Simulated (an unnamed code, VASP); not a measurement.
## HgSe: VASP beside the unnamed code

```xyz
2
Lattice="0.0000 3.0390 3.0390 3.0390 0.0000 3.0390 3.0390 3.0390 0.0000" Properties=species:S:1:pos:R:3 pbc="T T T"
Hg    0.0000    0.0000    0.0000
Se    4.5585    4.5585    4.5585
```

Alike in both runs: task relaxation of cell and atoms; functional PBE; dispersion D3(BJ); k mesh 8 × 8 × 8; occupations fermi-dirac, width 0.05 eV; no spin polarisation.

|  | VASP | unnamed code |
| --- | --- | --- |
| version | VASP 6.6.1 | unnamed code |
| potentials or method | VASP PAW PBE potentials, release 64 (Hg, Se) | unnamed-code PAW |
| plane-wave cutoff (eV) | 600 | 420 |
| valence electrons in the cell | 18 | 36 |

The unnamed code gave:

- relaxed volume (Å³/atom): 29.40
- relaxed cell length with the largest relative difference (Å): 4.365
- energy change over the relaxation (meV/atom): -10

Estimate VASP's values.

relaxed volume (Å³/atom): 29.55; relaxed cell length with the largest relative difference (Å): 4.372; energy change over the relaxation (meV/atom): -13.

The two sets of potentials don't hold the same shells in valence.

Caveats: pairwise dispersion overbinds metals, which lowers pressure and volume (VASP); the plane-wave basis is chosen anew once the cell has moved, so the energies of steps on either side of that aren't comparable (unnamed code). Zero-point motion and thermal expansion aren't in these numbers. Spin-orbit coupling is left out, which matters for the levels of Hg.

How long it took:

|  | VASP | unnamed code |
| --- | --- | --- |
| wall time | not given | 31 s |
| run on | 1 core | 2 threads |
| processor | AMD EPYC 7R43 (Zen 3) | Intel Xeon at 2.5 GHz (Skylake/Cascade Lake) |
| launch command | `mpirun -np 1 vasp_std > vasp.out` | `dft run input.yaml --threads 2 --pin off --max-ram 5120MiB --backend cpu --events-out ev --progress --plain --runs-dir out` |

Each run was timed once on a host shared with other jobs, which can slow it. The unnamed code's time covers its whole relaxation, of 5 steps. The unnamed code was a development build.
